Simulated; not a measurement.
YSb:

```
Sb Y
1.0
     0.00000    3.09500    3.09500
     3.09500    0.00000    3.09500
     3.09500    3.09500    0.00000
Sb Y
1 1
Direct
  0.00000 0.00000 0.00000
  0.50000 0.50000 0.50000
```

```yaml
Program: an electronic-structure code
Task: single point
Functional: PBEsol
Potentials_or_basis: all-electron LAPW, scalar-relativistic
Cutoff: 182 eV (chosen from the basis error)
Basis_error_allowed: 0.001 eV/atom
k_mesh: 8 × 8 × 8
Occupations: fermi-dirac, width 0.05 eV
Spin: no spin polarisation
```

On this cell: pressure -2.1 GPa; largest force zero by symmetry; band gap on the k mesh none (metal or under the smearing width).

The same run follows on a disturbed copy (atoms moved at random, drawn with an rms of 0.05 Å):

```
Sb Y
1.0
     0.00000    3.09500    3.09500
     3.09500    0.00000    3.09500
     3.09500    3.09500    0.00000
Sb Y
1 1
Direct
  0.99456 0.00094 0.99519
  0.50423 0.49907 0.50558
```

Q: What does the disturbed cell give?

A: The energy (extrapolated to zero smearing) moves by +6.1 meV/atom; pressure -2.0 GPa; largest force 0.339 eV/Å; band gap on the k mesh none (metal or under the smearing width).

Forces on the atoms (eV/Å):
```
Sb   0.123  0.294  0.113
Y   -0.123 -0.294 -0.113
```

Stress tensor (GPa, compression positive):
```
-2.10 -0.05 -0.02
-0.05 -1.87 -0.04
-0.02 -0.04 -2.11
```

Timing: of two timed runs behind this (PBEsol single point; inputs of 2 atoms), the shorter took 9.4 s of wall time and the longer 1.9 min, on one thread of Intel Xeon Platinum 8375C (Ice Lake). Launch command: `dft run input.yaml --threads 1 --pin off --max-ram 3072MiB --backend cpu --events-out ev --progress --plain --runs-dir out`. The hosts were shared with other jobs. The program was a development build.
